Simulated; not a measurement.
# Lattice dynamics at Γ of CdCO₃ (R-3c)

Perturbation theory with PBEsol in a plane-wave code on the PBEsol cell, ground state and force constants on a 6×6×6 mesh. The values are computed, spin-unpolarised, and not measurements.

The symmetry is R-3c (No. 167, trigonal); a = 4.942 Å, c = 16.193 Å in the conventional setting, 11.42 Å³ an atom. Cd has 6 O at 2.29 Å; C has 3 O at 1.29 Å; O has 1 C at 1.29 Å and 2 Cd at 2.29 Å.

```
Cd C O
1.0
     2.47108    1.42668    5.39750
    -2.47108    1.42668    5.39750
     0.00000   -2.85336    5.39750
Cd C O
2 2 6
Direct
  0.00000 0.00000 0.00000
  0.50000 0.50000 0.50000
  0.25000 0.25000 0.25000
  0.75000 0.75000 0.75000
  0.51104 0.98896 0.25000
  0.25000 0.51104 0.98896
  0.98896 0.25000 0.51104
  0.48896 0.01104 0.75000
  0.75000 0.48896 0.01104
  0.01104 0.75000 0.48896
```

Optical modes without the longitudinal term:
```csv
ω (cm⁻¹),degeneracy,"IR intensity, summed over the level ((D/Å)²/amu)"
90,1,3.23
109,2,1.57
150,2,6.98
158,2,0.00
165,1,0.00
196,1,0.00
258,2,0.00
272,2,11.25
306,1,3.84
363,1,0.00
689,2,0.00
696,2,0.91
815,1,2.12
820,1,0.00
1074,1,0.00
1075,1,0.00
1380,2,158.39
1383,2,0.00
```

All optical modes at Γ are real, from 90 to 1383 cm⁻¹ without the longitudinal term; this says nothing of other wave vectors. With the long-range field the highest mode reaches 1520 cm⁻¹. Of the real levels 8 are infrared active, the strongest at 1380 cm⁻¹.

The electronic dielectric tensor ε∞ is 3.72 along x and y, 2.81 along z. With the ions relaxed, ε⁰ is 10.1 along x and y, 11.2 along z. Born charges, averaged over directions: Cd +2.56, C +2.33, O -1.63 e.

For comparison, on the r2SCAN cell the mean ε∞ is 3.13 with r2SCAN (ground state on 6×6×6; least gap 3.46 eV), 3.34 with PBE (ground state on 6×6×6; least gap 2.88 eV).

Spin-orbit coupling is left out.

The PAW potentials are those of the set soft_1; totals can't be set beside those of other sets.

Timing: 8 timed runs behind this took 4.2 s to 3.4 min of wall time each (median 17 s), on 4 threads of Intel Xeon 6975P-C (Granite Rapids). For example: PBE band structure (10 atoms), 4.2 s; r2SCAN single point (10 atoms), 5.7 s; PBEsol relaxation (10 atoms), 12 s; PBE relaxation (10 atoms), 16 s; r2SCAN relaxation (10 atoms), 18 s; PBEsol phonon run, 3.4 min. Launch command: `dft run input.yaml --threads 4 --pin off --max-ram 7372MiB --backend cpu --events-out ev --progress --plain --runs-dir out`. This isn't a like-for-like benchmark. The hosts were shared, so the times are rough. The program was a development build.
